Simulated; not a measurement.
All cells below were computed with r2SCAN (plane-wave PAW, no spin polarisation, atoms fixed as given).

Question: Rank them by formation energy per atom at these unrelaxed geometries, against the elements' usual phases, most negative first.
A.
Ga3Pt5 (500 eV, 6×6×9 mesh on the cell that ran, as a rule the primitive one, fermi-dirac 0.1 eV)
```
Ga Pt
1.0
     3.98793    3.69446    0.00000
     3.98793   -3.69446    0.00000
     0.00000    0.00000   -3.92089
Ga Pt
3 5
Direct
  0.25000 0.25000 0.50000
  0.75000 0.75000 0.50000
  0.00000 0.00000 0.00000
  0.50000 0.00000 0.00000
  0.00000 0.50000 0.00000
  0.50000 0.50000 0.00000
  0.22500 0.77500 0.50000
  0.77500 0.22500 0.50000
```
B.
NaGaSnH (500 eV, 9×9×7 mesh on the cell that ran, as a rule the primitive one, fermi-dirac 0.1 eV)
```cif
data_structure
_symmetry_space_group_name_H-M 'P3m1'
_symmetry_Int_Tables_number 156
_cell_length_a 4.3160
_cell_length_b 4.3160
_cell_length_c 4.8895
_cell_angle_alpha 90.000
_cell_angle_beta 90.000
_cell_angle_gamma 120.000
_cell_volume 78.88
loop_
_atom_site_label
_atom_site_type_symbol
_atom_site_symmetry_multiplicity
_atom_site_Wyckoff_symbol
_atom_site_fract_x
_atom_site_fract_y
_atom_site_fract_z
_atom_site_occupancy
H1 H 1 a 0.00000 0.00000 0.96400 1
Sn1 Sn 1 b 0.33333 0.66667 0.44650 1
Ga1 Ga 1 a 0.00000 0.00000 0.61640 1
Na1 Na 1 c 0.66667 0.33333 0.00000 1
```
C.
GaAg3 (500 eV, 6×6×6 mesh on the cell that ran, as a rule the primitive one, methfessel-paxton 0.0583 eV)
Space group Pm-3m (No. 221). a = 4.387 Å, b = 4.387 Å, c = 4.387 Å, α = 90.00°, β = 90.00°, γ = 90.00°
```json
{"atom": "Ag", "site": "3c", "symmetry": "4/mm.m", "x": "0.0000", "y": "0.5000", "z": "0.5000"}
{"atom": "Ga", "site": "1a", "symmetry": "m-3m", "x": "0.0000", "y": "0.0000", "z": "0.0000"}
```

Answer: A (-0.53 eV), B (0.00 eV), C (0.23 eV).

Origins: NaGaSnH, a known structure type with other elements, at an estimated volume; GaAg3, a known structure type with other elements, at an estimated volume; Ga3Pt5, a database entry at a rescaled volume.

Cost: 3 timed runs behind this (inputs of 4 to 8 atoms) took 22 s to 2.8 min of wall time each, on one thread (processor not recorded). The program was a development build.
